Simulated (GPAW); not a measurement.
# GeAs (I4mm) in GPAW: convergence with smearing function

Aim: find how far smearing function must go before the results for GeAs settle, at PBE. This setting moves, with any that are tied to it; all else stays.

Everything below comes from runs of GPAW 26.7.0. Logs are shortened: lines on timing, memory, paths and dates and some standing lists are left out, and cuts for length are marked. The log counts tension as positive stress, the text compression.

### Step 1. The crystal as given

It takes space group I4mm (No. 107, tetragonal). Conventional cell: a = 3.733 Å, b = 3.733 Å, c = 6.058 Å, α = 90.00°, β = 90.00°, γ = 90.00°. As (site symmetry 4mm) has 5 Ge at 2.53 to 2.69 Å as nearest neighbours. Ge (site symmetry 4mm) has 5 As at 2.53 to 2.69 Å as nearest neighbours.

Measurements of this composition are mostly on another form, of space group No. 12.

### Step 2. With smearing function fermi-dirac

The input, run.py:

```python
from ase.dft.bandgap import bandgap
from ase.io import read, write
from ase.units import GPa
from gpaw import GPAW, PW

atoms = read('POSCAR')

calc = GPAW(mode=PW(600),
            xc='PBE',
            kpts={'size': (8, 8, 8), 'gamma': True},
            occupations={'name': 'fermi-dirac', 'width': 0.1},
            nbands=12,
            convergence={'density': 1e-05, 'energy': 1e-05},
            maxiter=100,
            txt='gpaw.txt')
atoms.calc = calc
energy = atoms.get_potential_energy()
forces = atoms.get_forces()
stress = atoms.get_stress()
calc.write('gs.gpw')
write('result.traj', atoms)
print(f'Energy: {energy:.6f} eV')
print('Forces (eV/A):')
print(forces.round(4))
print('Stress (GPa):', (stress / GPa).round(3))
print('Fermi level:', round(calc.get_fermi_level(), 4), 'eV')
print(f'Gap: {bandgap(calc)[0]:.4f} eV, direct: {bandgap(calc, direct=True)[0]:.4f} eV')
```

The input, POSCAR:

```
GeAs
1.0
   -1.8665950000      1.8665950000      3.0290370000
    1.8665950000     -1.8665950000      3.0290370000
    1.8665950000      1.8665950000     -3.0290370000
As Ge
1 1
Direct
    0.4159460000      0.4159460000      0.0000000000
    0.9980540000      0.9980540000      0.0000000000
```

Potentials or basis: GPAW PAW data sets (gpaw-data 1.2.1), pw.

Started as:

```bash
OMP_NUM_THREADS=1 python run.py
```

It took 21 s on 1 thread of Arm Neoverse V1, shared host; peak memory 0.17 GiB.

The run converged. Its results:

| Property | Result |
| --- | --- |
| Free energy | -9.0842 eV |
| Pressure | 0.1 GPa |
| Largest force | 0.006 eV/Å |
| Band gap on the k mesh | none (metal or under the smearing width) |

### Step 3. With smearing function gaussian

Edit run.py of step 2 so:

```diff
@@ -10,3 +10,3 @@
             kpts={'size': (8, 8, 8), 'gamma': True},
-            occupations={'name': 'fermi-dirac', 'width': 0.1},
+            occupations={'name': 'methfessel-paxton', 'order': 0, 'width': 0.1},
             nbands=12,
```

POSCAR is that of step 2.

Potentials or basis: GPAW PAW data sets (gpaw-data 1.2.1), pw.

Started as:

```bash
OMP_NUM_THREADS=1 python run.py
```

Wall time 20 s (1 thread of Arm Neoverse V1, shared host); peak memory 0.17 GiB.

Results (log left out):

```yaml
Free_energy: -9.0732 eV
Pressure: 0.1 GPa
Largest_force: 0.003 eV/Å
Band_gap_on_the_k_mesh: none (metal or under the smearing width)
```

### Step 4. With smearing function marzari-vanderbilt

Edit run.py of step 3 so:

```diff
@@ -10,3 +10,3 @@
             kpts={'size': (8, 8, 8), 'gamma': True},
-            occupations={'name': 'methfessel-paxton', 'order': 0, 'width': 0.1},
+            occupations={'name': 'marzari-vanderbilt', 'width': 0.1},
             nbands=12,
```

POSCAR is that of step 3.

Started as:

```bash
OMP_NUM_THREADS=1 python run.py
```

It took 20 s on 1 thread of Arm Neoverse V1, shared host; peak memory 0.17 GiB.

Results (log left out):

| Item | Value |
| --- | --- |
| Free energy | -9.0716 eV |
| Pressure | 0.1 GPa |
| Band gap on the k mesh | none (metal or under the smearing width) |

### Step 5. With smearing function methfessel-paxton

Edit run.py of step 4 so:

```diff
@@ -10,3 +10,3 @@
             kpts={'size': (8, 8, 8), 'gamma': True},
-            occupations={'name': 'marzari-vanderbilt', 'width': 0.1},
+            occupations={'name': 'methfessel-paxton', 'width': 0.1, 'order': 1},
             nbands=12,
```

POSCAR is that of step 4.

Started as:

```bash
OMP_NUM_THREADS=1 python run.py
```

Wall time 20 s (1 thread of Arm Neoverse V1, shared host); peak memory 0.17 GiB.

It converged, with:

```yaml
Free_energy: -9.0711 eV
Pressure: 0.1 GPa
Band_gap_on_the_k_mesh: none (metal or under the smearing width)
```

### Step 6. With smearing function tetrahedron-method

Edit run.py of step 5 so:

```diff
@@ -10,3 +10,3 @@
             kpts={'size': (8, 8, 8), 'gamma': True},
-            occupations={'name': 'methfessel-paxton', 'width': 0.1, 'order': 1},
+            occupations={'name': 'tetrahedron-method'},
             nbands=12,
```

POSCAR is that of step 5.

Potentials or basis: GPAW PAW data sets (gpaw-data 1.2.1), pw.

Started as:

```bash
OMP_NUM_THREADS=1 python run.py
```

Wall time 20 s (1 thread of Arm Neoverse V1, shared host); peak memory 0.17 GiB.

The run converged. Its results:

- Free energy: -8.9471 eV
- Pressure: 0.3 GPa
- Largest force: 0.053 eV/Å
- Band gap on the k mesh: none (metal or under the smearing width)

### Step 7. With smearing function improved-tetrahedron-method

Edit run.py of step 6 so:

```diff
@@ -10,3 +10,3 @@
             kpts={'size': (8, 8, 8), 'gamma': True},
-            occupations={'name': 'tetrahedron-method'},
+            occupations={'name': 'improved-tetrahedron-method'},
             nbands=12,
```

POSCAR is that of step 6.

Started as:

```bash
OMP_NUM_THREADS=1 python run.py
```

It took 20 s on 1 thread of Arm Neoverse V1, shared host; peak memory 0.17 GiB.

It converged, with:

```
Free energy            : -9.0755 eV
Pressure               : -0.3 GPa
Largest force          : 0.017 eV/Å
Band gap on the k mesh : none (metal or under the smearing width)
```

### Step 8. With smearing function fixed

Edit run.py of step 7 so:

```diff
@@ -10,3 +10,3 @@
             kpts={'size': (8, 8, 8), 'gamma': True},
-            occupations={'name': 'improved-tetrahedron-method'},
+            occupations={'width': 0.0},
             nbands=12,
```

POSCAR is that of step 7.

Potentials or basis: GPAW PAW data sets (gpaw-data 1.2.1), pw.

Started as:

```bash
OMP_NUM_THREADS=1 python run.py
```

gpaw.txt:

```text
__  _  _
 | _ |_)|_||  |
 |__||  | ||/\| - 26.7.0

Input parameters:
  mode=PW(ecut=600.0),
  convergence={'density': 1e-05, 'energy': 1e-05},
  kpts=MonkhorstPack(size=(8, 8, 8), gamma=True),
  maxiter=100,
  nbands=12,
  occupations=Occupations(width=0.0),
  xc=XC(name='PBE')

Diagonalizing LCAO Hamiltonian
Converting LCAO to pw mode

       Ge

       As

Atoms  # Å, Bohr magnetons
|   | symbol |         x |         y |        z |    initial magnetic moments |
|---|--------|-----------|-----------|----------|-----------------------------|
| 0 |     As | -0.000000 |  0.000000 | 2.519832 | ( 0.0000,  0.0000,  0.0000) |
| 1 |     Ge |  0.000000 | -0.000000 | 6.046285 | ( 0.0000,  0.0000,  0.0000) |

Unit cell  # Å
| periodic |         x |         y |         z |  lengths |     angles |
|----------|-----------|-----------|-----------|----------|------------|
|      yes | -1.866595 |  1.866595 |  3.029037 | 4.017887 | 124.635043 |
|      yes |  1.866595 | -1.866595 |  3.029037 | 4.017887 | 124.635043 |
|      yes |  1.866595 |  1.866595 | -3.029037 | 4.017887 |  82.143403 |

Number of symmetries: 8
Symmetry operations  # r_c * U_cc + t_c -> r_c
|   | kind |            matrix            |
|---|------|------------------------------|
| 0 |  σ   |  1, 1, 1,  0, 0,-1,  0,-1, 0 |
| 1 |  C4  |  1, 1, 1,  0, 0,-1, -1, 0, 0 |
| 2 |  E   |  1, 0, 0,  0, 1, 0,  0, 0, 1 |
| 3 |  σ   |  1, 0, 0,  0, 1, 0, -1,-1,-1 |
| 4 |  σ   |  0, 1, 0,  1, 0, 0,  0, 0, 1 |
| 5 |  C2  |  0, 1, 0,  1, 0, 0, -1,-1,-1 |
| 6 |  C4  |  0, 0,-1,  1, 1, 1,  0,-1, 0 |
| 7 |  σ   |  0, 0,-1,  1, 1, 1, -1, 0, 0 |

BZ-sampling:
  Number of BZ points: 512
  Number of IBZ points: 59

  Monkhorst-Pack size: [8, 8, 8]
  Monkhorst-Pack shift: [0.0625, 0.0625, 0.0625]

K-points  # in reciprocal-cell coordinates
|     |                                coordinates |     weight |
|-----|--------------------------------------------|------------|
|   0 | (  0.00000000,   0.00000000,   0.00000000) | 0.00195312 |
|   1 | (  0.12500000,  -0.12500000,   0.00000000) | 0.00781250 |
|   2 | (  0.12500000,  -0.12500000,   0.12500000) | 0.00781250 |
|   3 | (  0.12500000,   0.00000000,   0.00000000) | 0.01562500 |
|   4 | (  0.12500000,   0.12500000,  -0.12500000) | 0.00390625 |
|   5 | (  0.25000000,  -0.25000000,   0.00000000) | 0.00781250 |
|   6 | (  0.25000000,  -0.25000000,   0.12500000) | 0.01562500 |
[... 80 lines left out ...]
eigensolver:
  PPCG
  Converge bands: occupied
  niter=2

density mixing:
  MSR1-Mixer
  Pratt-step length: 0.05
  Maximum mixing coefficient: 0.75
  Old densities: 10
  SVD Regularization: 0.005
  Good broyden scale: 1.0
  Trust region scale: 1.0
  Backstep threshold: 4.0
  History deletion threshold: 6.0
  Fourier metric: weight=20.0, sigma=0.015

occupation numbers:
  # Zero width

poisson solver:
  ecut: 4800.0  # eV

xc functional:
  name: PBE with 2 nearest neighbor stencil

convergence criteria:
[... 6 lines left out ...]
|iter     | |      energy | eigst |  dens |
|---------|-|-------------|-------|-------|
|iter:   1| |   -9.086352 | -0.71 |       |
|iter:   2| |   -9.082964 | -3.10 | -1.12 |
|iter:   3| |   -9.070303 | -3.03 | -1.15 |
|iter:   4| |   -9.071037 | -4.44 | -1.75 |
|iter:   5| |   -9.070948 | -5.06 | -2.35 |
|iter:   6| |   -9.070958c| -6.38 | -3.00 |
|iter:   7| |   -9.070958c| -7.93c| -3.79 |
|iter:   8| |   -9.070958c| -7.68c| -4.38 |
|iter:   9| |   -9.070958c| -8.68c| -5.15c|

Converged in 9 steps
Energy contributions relative to reference atoms: (reference = -118600.611453)

Energy contributions:
  Kinetic:          15.259037
  Coulomb:         -14.411102
  Zero:             -0.009182
  External:          0.000000
  Xc:               -9.909711
  Entropy:           0.000000
  Spinorbit:         0.000000
  ----------------------------
  Free energy:      -9.070958
  Extrapolated:     -9.070958

dipole moment: (-12.297411, -12.297411, 38.832044)  # |e|*Ang

Fermi level: 6.679
Eigenvalues  # (at kpt = [0.000, 0.000, 0.000])
| band index |      eig [eV] | occ [0-2] |
|------------|---------------|-----------|
|          0 |        -7.053 |     2.000 |
|          1 |         3.764 |     2.000 |
|          2 |         5.553 |     2.000 |
|          3 |         5.553 |     2.000 |
|          4 |         5.977 |     2.000 |
|          5 |         9.839 |     0.000 |
|          6 |        11.209 |     0.000 |
|          7 |        11.209 |     0.000 |
|          8 |        12.526 |     0.000 |
|          9 |        14.375 |     0.000 |
|         10 |        15.605 |     0.000 |
|         11 |        15.605 |     0.000 |

No gap
No difference between direct/indirect transitions

Forces  # eV/Ang
|       x |       y |        z |
|---------|---------|----------|
| 0.00000 | 0.00000 | -0.00919 |  # As   0
| 0.00000 | 0.00000 |  0.00924 |  # Ge   1

Stress tensor  # eV/Ang^3
|         x |         y |        z |
|-----------|-----------|----------|
| -0.001556 |  0.000000 | 0.000000 |
|  0.000000 | -0.001556 | 0.000000 |
|  0.000000 |  0.000000 | 0.001054 |

# Writing to gs.gpw (mode='')
```

stdout:

```text
Energy: -9.070958 eV
Forces (eV/A):
[[ 0.      0.     -0.0092]
 [ 0.      0.      0.0092]]
Stress (GPa): [-0.249 -0.249  0.169  0.     0.     0.   ]
Fermi level: 6.6787 eV
Gap: 0.0000 eV, direct: 0.0000 eV
```

It took 20 s on 1 thread of Arm Neoverse V1, shared host; peak memory 0.17 GiB.

Results:

* Free energy: -9.0710 eV
* Pressure: 0.1 GPa
* Largest force: 0.009 eV/Å
* Band gap on the k mesh: none (metal or under the smearing width)

### Step 9. Result

| smearing function | energy less the tightest run, at zero smearing (meV/atom) | pressure (GPa) | largest force (eV/Å) | SCF cycles | CPU time (s) | peak memory (GiB) |
| --- | --- | --- | --- | --- | --- | --- |
| fermi-dirac | -0.25 | 0.08 | 0.006 | 9 | 21 | 0.17 |
| gaussian | -0.12 | 0.10 | 0.003 | 9 | 20 | 0.17 |
| marzari-vanderbilt | -0.34 | 0.13 | 0.001 | 9 | 20 | 0.17 |
| methfessel-paxton | -0.01 | 0.10 | 0.003 | 9 | 20 | 0.17 |
| tetrahedron-method | 61.92 | 0.27 | 0.053 | 9 | 20 | 0.17 |
| improved-tetrahedron-method | -2.28 | -0.34 | 0.017 | 9 | 20 | 0.17 |
| fixed | 0.00 | 0.11 | 0.009 | 9 | 20 | 0.17 |

Not settled before the last step: the energy (to 1 meV/atom), the pressure (to 0.1 GPa), the largest force (to 0.005 eV/Å). Narrower smearing needs a denser k mesh, so at a fixed mesh the narrowest width isn't the most accurate. The tightest run that finished is the yardstick and may itself not be fully converged.
